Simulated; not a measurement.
The system is TiRh.

```
CELL_PARAMETERS angstrom
3.11520 0.00000 0.00000
0.00000 3.11520 0.00000
0.00000 0.00000 3.11520
ATOMIC_POSITIONS crystal
Rh 0.00000 0.00000 0.00000
Ti 0.50000 0.50000 0.50000
```

The cell comes from a database or a generator and needn't be the stable form of this composition.

```yaml
Program: an electronic-structure code
Task: relaxation of cell and atoms
Functional: HSEsol
Potentials_or_basis: built-in PAW
Cutoff: "420 eV (not typed: the program's choice for these potentials)"
k_mesh: 5 × 5 × 5
Occupations: fermi-dirac, width 0.05 eV
Spin: no spin polarisation
```

At the start: volume 15.12 Å³/atom.

Task: How do energy, volume and symmetry change on relaxing?

Result: It ends after 5 steps and the volume is 14.20 Å³/atom (-6.1 %); space group Pm-3m (No. 221, to 0.05 Å).

Step by step:
```
step  energy change (eV)  largest force (eV/Å)  volume (Å³)
   1              0.0000                0.0000        30.23
   2             -0.0742                0.0000        28.59
   3             -0.0752                0.0000        28.38
   4             -0.0752                0.0000        28.40
   5             -0.0744                0.0000        28.40
```

Final structure:
```yaml
crystal:
  lattice:
    - [3.05098, 0.00000, 0.00000]
    - [0.00000, 3.05098, 0.00000]
    - [0.00000, 0.00000, 3.05098]
  atoms:
    - { symbol: Rh, position: [0.00000, 0.00000, 0.00000] }
    - { symbol: Ti, position: [0.50000, 0.50000, 0.50000] }
```

Caveat: the k mesh is coarse (spacing up to 0.40 Å⁻¹), so the values aren't converged, least of all with exact exchange; the plane-wave basis is chosen anew once the cell has moved, so the energies of steps on either side of that aren't comparable; the PAW data sets come from PBE, with cores solved anew for the run's functional, which leaves a small shift of forces and pressure.

Time and hardware: the HSEsol cell relaxation behind this (2 atoms in its input) took 45 s on one NVIDIA H100 GPU, with 2 threads of AMD EPYC 7R13 (Zen 3). The host was shared, and the program was a development build.
